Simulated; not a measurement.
# VO2: properties at the relaxed cell, part 3 of 4

This session takes VO2 and sets out to see whether it has a gap, which orbitals make up the states near it and how charge is shared and see how the gap depends on the functional.

DFT PBE, scalar-relativistic, plane waves, PAW. Earlier steps stand in the parts before. Steps at another level of theory say so in their titles or inputs.

**6. The same geometry with PBE+U**

The COD entry's cell or inner coordinates are ideal or old and differ from later refinements, so a difference from it is no clean test against experiment.

The input, input.yaml:

```yaml
crystal:
  lattice:
    - [4.5835460074, 0.0, 0.0]
    - [0.0, 4.5835460074, 0.0]
    - [0.0, 0.0, 2.8383680532]
  atoms:
    - { symbol: V, position: [0.0, 0.0, 0.0], spin: 2.0 }
    - { symbol: V, position: [0.5, 0.5, 0.5], spin: 2.0 }
    - { symbol: O, position: [0.2999928517, 0.2999928517, 0.0] }
    - { symbol: O, position: [0.2000071483, 0.7999928517, 0.5] }
    - { symbol: O, position: [0.7000071483, 0.7000071483, 0.0] }
    - { symbol: O, position: [0.7999928517, 0.2000071483, 0.5] }
basis:
  ecutwfc: 420
kpoints:
  mp_grid: { grid: [8, 8, 12] }
  band_path:
    path:
      - [[0.0, 0.0, 0.0], [0.0, 0.5, 0.0], [0.5, 0.5, 0.0], [0.0, 0.0, 0.0], [0.0, 0.0, 0.5], [0.0, 0.5, 0.5], [0.5, 0.5, 0.5], [0.0, 0.0, 0.5]]
      - [[0.0, 0.5, 0.0], [0.0, 0.5, 0.5]]
      - [[0.5, 0.5, 0.0], [0.5, 0.5, 0.5]]
    npoints: 14
hamiltonian:
  xc: pbe
  hubbard: { sites: [{ species: V, l: d, u_eff: 3.25 }] }
scf:
  occupations: { method: gaussian, width: 0.1 }
  n_extra_bands: 15
output:
  forces: true
  stress: true
  eigenvalues: true
  populations: true
  dos: { projected: true, de: 0.02, nscf_kmesh: { grid: [12, 12, 18] } }
  bader: true
magnetization:
  spin_polarized: true
```

Started as:

```console
dft run input.yaml --threads 2 --pin off --max-ram 5120MiB --backend cpu --events-out ev --progress --plain --runs-dir out
```

The log of the run:

```text
Warning: RAYON_NUM_THREADS=2 ignored (pool sized by the plan → 2); use --threads N
V: projections on atomic orbitals take those of the free atom [Ne] 3s2 3p6 3d3 4s2, of charge +0.00 (hamiltonian.pseudopotentials.projection_atoms); the dataset's partial waves leave at most 5.8e-7 of an orbital's norm unspanned inside its sphere
O: projections on atomic orbitals take those of the free atom [He] 2s2 2p4, of charge +0.00 (hamiltonian.pseudopotentials.projection_atoms); the dataset's partial waves leave at most 1.9e-8 of an orbital's norm unspanned inside its sphere
scf.n_extra_bands = 15 over 25 filled bands (N_el = 50.0): the run solves 40 bands
Engine: dft, x86_64-unknown-linux-gnu
Pseudopotentials: kind: paw
Pseudopotential: V, paw, valence charge 13, recommended cutoff 420 eV (normal), V.paw
Pseudopotential: O, paw, valence charge 6, recommended cutoff 420 eV (normal), O.paw
Functional definition: PBE
  parameter kappa = 0.804
  parameter beta = 0.06672455060314922
  exchange = pbe_x(kappa = kappa, mu = beta*pi^2/3)
  correlation = pbe_c(beta = beta)
Crystal: 6 atoms, lattice volume = 59.631 Å³
Basis set: ecut = 420 eV, 1145 PW (Γ), exchange–correlation on 64×64×40 points (8 copies of the dense FFT grid, shifted against one another)
Bands: 40, of which v1, the nominal top of the filled ones, is band 25 counted from 1 (24 counted from 0)
Symmetry: 16 space group operations
Space group: P42/mnm (ITA 136), of the structure as read, at distance tolerance 3.9e-5 Å
Magnetic group: BNS 136.495 (UNI 1155), of the structure as read, at distance tolerance 3.9e-5 Å
k-points: 105 of 768
Non-local potential: V, projectors of the file, l = 0: 3, l = 1: 2, l = 2: 3, l = 3: 1
Non-local potential: O, projectors of the file, l = 0: 2, l = 1: 2, l = 2: 1
PAW form: soft (Blöchl's): semilocal exchange-correlation on the pseudo side does not see the compensation charge
PAW one-centre angular grid: V, 590 points (default); XC on 64 Gauss nodes
PAW one-centre angular grid: O, 110 points (default); XC on 64 Gauss nodes
Initial density: superposition of atomic densities (chi_scale 0.1, normalization cell, long waves kept (reshape's long-wave potential 0.00 eV rms))
Starting moments: Σ|m| = 4 μB on 2 of 6 sites
Initial wavefunctions: pseudopotential atomic-orbital guess
Functional: x = pbe(κ = 0.804, μ = 0.2195149727645171), c = pbe(β = 0.06672455060314922)
iter 1 solved again at ethr=3.01e-3 eV; its pass at ethr=3.10e-3 eV (dr2=1.51e0 eV) is discarded
SCF iter   1: F=—  HF=-8091.658622 eV  |F-HF|=—  |Δ(HF+E_count)|=         —  Δρ=6.08e-2 (↑3.69e-2 ↓6.08e-2)  dr2=1.51e0  dr2_m=1.02e0  M=2.000 μB ∫|m|=3.686 μB  β_m=0.30  ethr=3.01e-3  ⟨swp⟩=1.3  Hψ=39120  notcnv=0
preconditioner: auto → Kerker (q_TF=auto, 2.649 Å⁻¹)  [metal: Δε(μ)=0.002 eV  Ē_g=14.265 eV  σ=0.100 eV  W_gap=0.01  n_scr=18 (ndim 8)  ℏωp=28.0 eV  f_vac=0.000  D(μ)=3.34/eV (n_scr^D=38)]
spin=Collinear: Kerker preconditioning applied to the charge; magnetization (m = ρ↑ − ρ↓) channel mixes plain (no charge-response kernel on spin).
SCF iter   2: F=—  HF=-8091.958677 eV  |F-HF|=—  |Δ(HF+E_count)|=   3.00e-1  Δρ=4.37e-2 (↑2.92e-2 ↓4.37e-2)  dr2=8.95e-1  dr2_m=5.49e-1  M=2.000 μB ∫|m|=3.652 μB  β_m=0.30  ethr=3.01e-3  ⟨swp⟩=1.9  Hψ=9910  notcnv=0
SCF iter   3: F=—  HF=-8092.085615 eV  |F-HF|=—  |Δ(HF+E_count)|=   1.27e-1  Δρ=2.93e-2 (↑2.93e-2 ↓2.18e-2)  dr2=9.95e-2  dr2_m=3.31e-1  M=2.000 μB ∫|m|=3.513 μB  β_m=0.30  ethr=1.79e-3  ⟨swp⟩=2.5  Hψ=15450  notcnv=0  defer=1
SCF iter   4: F=—  HF=-8092.212025 eV  |F-HF|=—  |Δ(HF+E_count)|=   1.26e-1  Δρ=2.12e-2 (↑2.12e-2 ↓1.59e-2)  dr2=4.38e-2  dr2_m=1.76e-1  M=2.000 μB ∫|m|=3.503 μB  β_m=0.30  ethr=1.99e-4  ⟨swp⟩=2.0  Hψ=11349  notcnv=0  defer=249
SCF iter   5: F=—  HF=-8092.298570 eV  |F-HF|=—  |Δ(HF+E_count)|=   8.65e-2  Δρ=1.34e-2 (↑1.32e-2 ↓1.34e-2)  dr2=7.98e-3  dr2_m=9.34e-2  M=2.000 μB ∫|m|=3.492 μB  β_m=0.30  ethr=8.75e-5  ⟨swp⟩=2.0  Hψ=13641  notcnv=0  defer=338
SCF iter   6: F=—  HF=-8092.351619 eV  |F-HF|=—  |Δ(HF+E_count)|=   5.30e-2  Δρ=1.06e-2 (↑1.06e-2 ↓9.87e-3)  dr2=5.35e-3  dr2_m=5.44e-2  M=2.000 μB ∫|m|=3.473 μB  β_m=0.30  ethr=1.60e-5  ⟨swp⟩=2.2  Hψ=11107  notcnv=0  defer=338
SCF iter   7: F=—  HF=-8092.389925 eV  |F-HF|=—  |Δ(HF+E_count)|=   3.83e-2  Δρ=8.37e-3 (↑8.37e-3 ↓7.39e-3)  dr2=2.06e-3  dr2_m=3.28e-2  M=2.000 μB ∫|m|=3.457 μB  β_m=0.30  ethr=1.07e-5  ⟨swp⟩=2.2  Hψ=13297  notcnv=0  defer=338
Mixer restart at iter 7: flushing history
spin-set hold released at iteration 7 (site moments contracting): the magnetisation degrees of freedom join the quasi-Newton model from the next iteration; the mixer history was flushed
SCF iter   8: F=—  HF=-8092.420199 eV  |F-HF|=—  |Δ(HF+E_count)|=   3.03e-2  Δρ=7.79e-3 (↑7.79e-3 ↓5.54e-3)  dr2=4.44e-3  dr2_m=2.20e-2  M=2.000 μB ∫|m|=3.445 μB  β_m=0.65  ethr=4.12e-6  ⟨swp⟩=2.3  Hψ=11849  notcnv=0  defer=454
[... 16 lines left out ...]
SCF 1 converged in 23 iterations: F = -8092.673703 eV  dr2 = 5.60e-9
Symmetry: 4 space group operations
k-points: 250 of 768
Initial density: read from a saved state, or passed on in memory by an earlier SCF of this step, an earlier step, the calling program or the single point that the run made first
Starting moments: Σ|m| = 4 μB on 2 of 6 sites; this step starts from the density that it was given
[... 1 line left out ...]
preconditioner: auto → Resta (q_TF=auto, 2.649 Å⁻¹)  ε∞=4.9  [insulator: Δε(μ)=0.393 eV  Ē_g=14.285 eV  σ=0.100 eV  W_gap=0.99  n_scr=18 (ndim 8)  ℏωp=28.0 eV  f_vac=0.027  D(μ)=0.00/eV (n_scr^D=0)  ε∞_Penn≈4.9]
spin=Collinear: Resta preconditioning applied to the charge; magnetization (m = ρ↑ − ρ↓) channel mixes plain (no charge-response kernel on spin).
[... 1 line left out ...]
preconditioner: auto → Kerker (q_TF=auto, 2.649 Å⁻¹)  [metal: Δε(μ)=0.040 eV  Ē_g=14.252 eV  σ=0.100 eV  W_gap=0.22  n_scr=18 (ndim 8)  ℏωp=28.0 eV  f_vac=0.027  D(μ)=0.19/eV (n_scr^D=0)]
spin=Collinear: Kerker preconditioning applied to the charge; magnetization (m = ρ↑ − ρ↓) channel mixes plain (no charge-response kernel on spin).
[... 10 lines left out ...]
SCF 2 converged in 12 iterations: F = -8092.760132 eV  dr2 = 8.32e-9
[... 1 line left out ...]
preconditioner: auto → Kerker (q_TF=auto, 2.649 Å⁻¹)  [metal: Δε(μ)=0.031 eV  Ē_g=14.292 eV  σ=0.100 eV  W_gap=0.17  n_scr=18 (ndim 8)  ℏωp=28.0 eV  f_vac=0.027  D(μ)=0.25/eV (n_scr^D=0)]
spin=Collinear: Kerker preconditioning applied to the charge; magnetization (m = ρ↑ − ρ↓) channel mixes plain (no charge-response kernel on spin).
[... 6 lines left out ...]
SCF 3 converged in 7 iterations: F = -8092.673703 eV  dr2 = 7.10e-9
iter 1 solved again at ethr=7.20e-8 eV; its pass at ethr=3.10e-3 eV (dr2=3.60e-5 eV) is discarded
SCF iter   1: F=—  HF=-8092.760132 eV  |F-HF|=—  |Δ(HF+E_count)|=         —  Δρ=4.85e-6 (↑3.47e-6 ↓4.85e-6)  dr2=8.75e-9  dr2_m=4.38e-9  M=2.000 μB ∫|m|=2.438 μB  β_m=0.30  ethr=7.20e-8  ⟨swp⟩=3.1  Hψ=120087  notcnv=0
eigensolver tolerance schedule: the retry pair's looser diagonalisation over-reported the residual by 4112.98 of it (diagonalisation noise at 0.11 of the residual, at the tolerance the schedule requests for it); recorded, not acted on — ethr = c·dr2/N_el stays at c = 1.0e-1
preconditioner: auto → Resta (q_TF=auto, 2.649 Å⁻¹)  ε∞=4.9  [insulator: Δε(μ)=0.653 eV  Ē_g=14.205 eV  σ=0.100 eV  W_gap=1.00  n_scr=18 (ndim 8)  ℏωp=28.0 eV  f_vac=0.029  D(μ)=0.00/eV (n_scr^D=0)  ε∞_Penn≈4.9]
spin=Collinear: Resta preconditioning applied to the charge; magnetization (m = ρ↑ − ρ↓) channel mixes plain (no charge-response kernel on spin).
SCF iter   2: F=-8092.760132 eV  HF=-8092.760132 eV  |F-HF|=1.59e-9  |Δ(HF+E_count)|=   5.06e-8  Δρ=3.26e-6 (↑2.59e-6 ↓3.26e-6)  dr2=3.50e-9  dr2_m=2.77e-9  M=2.000 μB ∫|m|=2.438 μB  ethr=1.75e-11  ⟨swp⟩=7.0  Hψ=70124  notcnv=0
SCF 4 converged in 2 iterations: F = -8092.760132 eV  dr2 = 3.50e-9
Initial wavefunctions: those read from a saved state, or passed on in memory by an earlier step or the calling program
iter 1 solved again at ethr=7.01e-12 eV; its pass at ethr=2.00e-6 eV (dr2=3.51e-9 eV) is discarded
SCF iter   1: F=—  HF=-8092.760132 eV  |F-HF|=—  |Δ(HF+E_count)|=         —  Δρ=3.26e-6 (↑2.59e-6 ↓3.26e-6)  dr2=3.51e-9  dr2_m=2.77e-9  M=2.000 μB ∫|m|=2.438 μB  ethr=7.01e-12  ⟨swp⟩=1.0  Hψ=84545  notcnv=0
spin=Collinear: Resta preconditioning applied to the charge; magnetization (m = ρ↑ − ρ↓) channel mixes plain (no charge-response kernel on spin).
SCF iter   2: F=—  HF=-8092.760126 eV  |F-HF|=—  |Δ(HF+E_count)|=   5.70e-6  Δρ=1.60e-4 (↑1.20e-4 ↓1.60e-4)  dr2=1.74e-5  dr2_m=1.06e-6  M=2.000 μB ∫|m|=2.438 μB  ethr=2.00e-6  ⟨swp⟩=1.0  Hψ=68968  notcnv=0
SCF iter   3: F=-8092.760124 eV  HF=-8092.760124 eV  |F-HF|=1.86e-8  |Δ(HF+E_count)|=   2.17e-6  Δρ=6.16e-6 (↑4.74e-6 ↓6.16e-6)  dr2=2.67e-8  dr2_m=3.25e-9  M=2.000 μB ∫|m|=2.438 μB  ethr=2.00e-10  ⟨swp⟩=2.1  Hψ=55061  notcnv=0
an SCF along what the orbitals of the run's state read of its open shells (or to have them read: on a GPU, or by another smearing), with 12 of the crystal's symmetry operations given up (250 k-points in place of 105), reached no lower state that the run goes on to. This is no proof of a minimum
Symmetry: 2 space group operations
k-points: 388 of 768
iter 1 solved again at ethr=7.01e-12 eV; its pass at ethr=2.00e-6 eV (dr2=3.51e-9 eV) is discarded
SCF iter   1: F=—  HF=-8092.760132 eV  |F-HF|=—  |Δ(HF+E_count)|=         —  Δρ=3.26e-6 (↑2.59e-6 ↓3.26e-6)  dr2=3.51e-9  dr2_m=2.77e-9  M=2.000 μB ∫|m|=2.438 μB  ethr=7.01e-12  ⟨swp⟩=1.0  Hψ=131316  notcnv=0
spin=Collinear: Resta preconditioning applied to the charge; magnetization (m = ρ↑ − ρ↓) channel mixes plain (no charge-response kernel on spin).
SCF iter   2: F=-8092.760132 eV  HF=-8092.760132 eV  |F-HF|=1.20e-8  |Δ(HF+E_count)|=   7.85e-9  Δρ=3.33e-6 (↑3.33e-6 ↓2.36e-6)  dr2=1.55e-8  dr2_m=6.55e-10  M=2.000 μB ∫|m|=2.438 μB  ethr=7.01e-12  ⟨swp⟩=1.0  Hψ=107695  notcnv=0
SCF 5 converged in 2 iterations: F = -8092.760132 eV  dr2 = 1.55e-8
NSCF: frozen V_eff on 129 k-points
NSCF: frozen V_eff on 770 k-points
SCF converged after 2 iterations
Stability not told: the SCF's own minimisation came to no verdict on its close; the lowest value that the minimisation read is 6.8e-3 (residual 1.1e-4): no lower mode is shown, and none is ruled out
Magnetization: 2.0000 μB (26.0000 up, 24.0000 down)
Absolute magnetization: 2.4386 μB (∫|ρ↑−ρ↓|, with the PAW one-centre terms)
Spin contamination: 0.0326 ħ² per cell (⟨S²⟩ above its minimum at these occupations)
Per-site moments (μB) at R_I (Å): [(0.8625890911528236, 0.7929141660210595), (0.8625890911528231, 0.7929141660210595), (-0.04596210469559063, 0.7929141660210595), (-0.0459621046955906, 0.7929141660210595), (-0.045962104695590617, 0.7929141660210595), (-0.04596210469559056, 0.7929141660210595)]
Free energy (F): -8092.760132 eV
Harris-Foulkes:  -8092.760132 eV  (|F-HF|=1.59e-9)
Internal energy: -8092.760132 eV  (E = F + TS)
E sigma→0 (E₀):  -8092.760132 eV
Entropy (-TS):   -0.000000 eV (-0.000 meV/atom)
Fermi energy:    10.394877 eV
--- Per-component energies (eV) ---
  E_band       = -452.635765
  E_kinetic    = 1370.852826
  E_local      = -3586.065766  (includes V_loc(G=0)·N_el)
  E_nonlocal   = 90.957548
  E_hartree    = 1452.133732
  E_xc         = -555.936901
  E_vxc        = -707.153333  (∫ρ·V_xc dr)
  E_hubbard    = 5.150289  (on-site DFT+U / exact-exchange correction)
  E_vhub       = 0.169331  (the Hubbard potential's part of the band-sum identity)
  E_paw        = -2850.786430  (= ΣΔE_a)
  E_vpaw       = -525.676722  (= ΣTr[D̂ρ^β])
  E_aug_tail   = 0.010483  (compensation charges beyond the density's cutoff)
  E_ewald      = -4019.075914
  E_smearing   = -0.000000  (= −TS)
  E_closure    = -0.000000  (closes the sum)
  Σ components = -8092.760132   (vs F -8092.760132, Δ=0.00e0)
--- Forces (eV/Å), atoms counted from 1 ---
  atom   1  V     -0.00000000     0.00000000     0.00000000
  atom   2  V      0.00000000     0.00000000     0.00000000
  atom   3  O     -0.19638177    -0.19353326    -0.00001751
  atom   4  O      0.19638177    -0.19353326    -0.00001751
  atom   5  O      0.19638177     0.19353326     0.00001751
  atom   6  O     -0.19638177     0.19353326     0.00001751
  max |Σ_I F_I| component: 8.33e-17 eV/Å
--- Stress (GPa, compression-positive) ---
        0.294978       0.000000       0.000000
        0.000000       0.210299      -0.000073
        0.000000      -0.000069      21.372251
  P = ⅓ Tr σ = 7.2925 GPa (72.925 kbar)
--- Band table (eV; the first three rows and the last of 500) ---
  k-point 0 ↑: bands = ["-55.6393", "-55.6321", "-29.6436", "-29.6424", "-29.2878", "-29.2865", "-29.2173", "-29.1993", "-8.9356", "-7.4521", "-7.0097", "-7.0095", "2.7906", "3.4408", "4.5346", "5.9203", "5.9224", "6.6343", "6.6351", "7.6788", "8.2292", "8.5519", "9.0583", "9.1730", "9.1734", "9.6671", "11.1878", "11.2744", "11.2812", "12.2267", "13.1032", "15.3533", "15.3586", "15.6727", "17.6792", "21.3733", "21.3737", "24.5177", "25.1043", "25.2102"]
  k-point 1 ↑: bands = ["-55.6368", "-55.6297", "-29.6415", "-29.6403", "-29.2837", "-29.2824", "-29.2402", "-29.2229", "-8.8617", "-7.4169", "-7.0251", "-7.0248", "2.9142", "3.5379", "4.6191", "5.7035", "5.7056", "6.8910", "6.8918", "7.2726", "7.8969", "8.7551", "8.9933", "8.9943", "9.2043", "9.6598", "11.1213", "11.3928", "11.3990", "12.3455", "13.0606", "15.2416", "15.2470", "15.5922", "17.9116", "21.6847", "21.6852", "24.5204", "25.1264", "25.3028"]
  k-point 2 ↑: bands = ["-55.6300", "-55.6235", "-29.6356", "-29.6346", "-29.3023", "-29.2868", "-29.2723", "-29.2712", "-8.6519", "-7.3259", "-7.0683", "-7.0680", "3.2625", "3.8107", "4.8704", "5.4151", "5.4173", "6.5324", "7.1983", "7.2871", "7.2878", "8.5410", "8.5430", "8.9919", "9.4314", "9.5809", "10.9873", "11.6662", "11.6715", "12.6237", "12.9336", "15.0219", "15.0272", "15.3220", "18.5563", "22.4819", "22.4825", "24.5375", "25.0515", "25.5661"]
  k-point 249 ↓: bands = ["-54.5012", "-54.5012", "-29.0614", "-29.0614", "-28.2045", "-28.2045", "-27.8788", "-27.8788", "-7.4160", "-7.4160", "-7.2422", "-7.2422", "4.6463", "4.6463", "4.7673", "4.7673", "5.9602", "5.9602", "6.4138", "6.4138", "8.2447", "8.2447", "8.8638", "8.8638", "12.2607", "12.2607", "12.5555", "12.5555", "14.2337", "14.2337", "15.0997", "15.0997", "15.4101", "15.4101", "21.6353", "21.6353", "23.4492", "23.4492", "25.1604", "25.1604"]
Occupation matrices written to <dir>
--- Löwdin populations: 6 sites ---
  site symbol       q [e]    m [muB]
     0      V     11.5048     1.1075
     1      V     11.5048     1.1075
     2      O      6.7025    -0.0581
     3      O      6.7025    -0.0581
     4      O      6.7025    -0.0581
     5      O      6.7025    -0.0581
  spilling = 0.003607 (of n_electrons = 50.000000)
--- Bader charges: 6 sites ---
  site symbol  charge [e]  shift [e]    m [muB]
     0      V      2.2067     0.0030     1.0352
     1      V      2.2067     0.0030     1.0352
     2      O     -1.1034     0.0015    -0.0176
     3      O     -1.1033     0.0015    -0.0176
     4      O     -1.1034     0.0015    -0.0176
     5      O     -1.1034     0.0015    -0.0176
  estimated error of the sums over rays = 5.2e-4 e
```

Run time: 7.7 min. Hardware: 2 threads of Intel Xeon 6975P-C (Granite Rapids), shared host; peak memory 3.3 GiB.

By site:

| atom | moment in the atom's sphere (μB) | Löwdin electrons | Bader charge (e) | Bader volume (Å³) |
| --- | --- | --- | --- | --- |
| V1 | 0.86 | 11.50 | +2.21 | 6.8 |
| V2 | 0.86 | 11.50 | +2.21 | 6.8 |
| O3 | -0.05 | 6.70 | -1.10 | 11.5 |
| O4 | -0.05 | 6.70 | -1.10 | 11.5 |
| O5 | -0.05 | 6.70 | -1.10 | 11.5 |
| O6 | -0.05 | 6.70 | -1.10 | 11.5 |

The Löwdin counts miss 0.18 of the 50 electrons, which the atomic orbitals do not span, so they are no charges.

bands.tsv at the labelled points (eV, zero at the valence-band top; the bands nearest the gap):

| point | band 24 up | band 24 dn | band 25 up | band 26 up | band 27 up | band 28 up | band 25 dn | band 29 up |
| --- | --- | --- | --- | --- | --- | --- | --- | --- |
| Γ | -0.85 | -0.43 | -0.85 | -0.35 | 1.17 | 1.25 | 2.01 | 1.26 |
| X | -1.25 | -1.20 | -0.74 | -0.74 | 1.79 | 1.79 | 2.61 | 2.26 |
| M | -1.70 | -1.66 | -1.63 | -1.63 | 1.27 | 1.27 | 2.14 | 2.65 |
| Γ | -0.85 | -0.43 | -0.85 | -0.35 | 1.17 | 1.25 | 2.01 | 1.26 |
| Z | -2.02 | -2.02 | -0.43 | -0.43 | 1.73 | 1.73 | 2.51 | 2.39 |
| R | -1.42 | -1.54 | -0.47 | -0.47 | 0.69 | 0.69 | 1.55 | 2.56 |
| A | -1.13 | -1.16 | -0.47 | -0.47 | 1.46 | 1.46 | 2.24 | 1.83 |
| Z | -2.02 | -2.02 | -0.43 | -0.43 | 1.73 | 1.73 | 2.51 | 2.39 |
| X | -1.25 | -1.20 | -0.74 | -0.74 | 1.79 | 1.79 | 2.61 | 2.26 |
| R | -1.42 | -1.54 | -0.47 | -0.47 | 0.69 | 0.69 | 1.55 | 2.56 |
| M | -1.70 | -1.66 | -1.63 | -1.63 | 1.27 | 1.27 | 2.14 | 2.65 |
| A | -1.13 | -1.16 | -0.47 | -0.47 | 1.46 | 1.46 | 2.24 | 1.83 |

Highest filled and lowest empty level along the path:

```
distance (1/Å)  highest filled (eV)  lowest empty (eV)
          0.00                -0.35               1.17
          0.20                -0.39               1.33
          0.39                -0.58               1.54
          0.59                -0.73               1.74
          0.78                -0.76               1.76
          0.98                -0.92               1.59
          1.18                -1.25               1.37
          1.37                -1.63               1.27
          1.65                -0.98               1.27
          1.92                -0.64               1.26
          2.20                -0.36               1.26
          2.50                -0.36               1.12
          2.81                -0.47               0.93
          3.13                -0.24               1.17
          3.45                -0.43               1.73
          3.64                -0.43               1.55
          3.84                -0.44               1.14
          4.03                -0.47               0.75
          4.23                -0.47               0.71
          4.43                -0.46               0.88
          4.62                -0.46               1.19
          4.82                -0.47               1.46
          5.09                -0.45               0.91
          5.37                -0.43               1.00
          5.65                -0.43               1.58
          5.87                -0.67               1.78
          6.18                -0.08               1.63
          6.50                -0.09               1.16
          6.81                -0.45               0.71
          7.05                -1.25               1.30
          7.37                -0.75               1.50
          7.68                -0.52               1.72
          8.00                -0.47               1.46
```

States per cell in windows of 1 eV, from dos.tsv and pdos.tsv (zero at the valence-band top):

```csv
from,to,total,V 3d,O 2p
-7,-6,0.90,0.32,0.53
-6,-5,4.40,1.06,3.16
-5,-4,4.56,1.13,3.31
-4,-3,4.93,0.80,3.95
-3,-2,4.81,0.79,3.91
-2,-1,4.05,0.51,3.48
-1,0,2.30,1.13,1.11
0,1,0.35,0.31,0.04
1,2,2.51,2.17,0.31
2,3,4.57,3.65,0.81
3,4,3.99,3.01,0.69
4,5,2.55,1.85,0.52
5,6,3.58,2.26,1.14
```

Below -7 eV lie 24 or so more states.

(Part 3 of 4 ends here.)
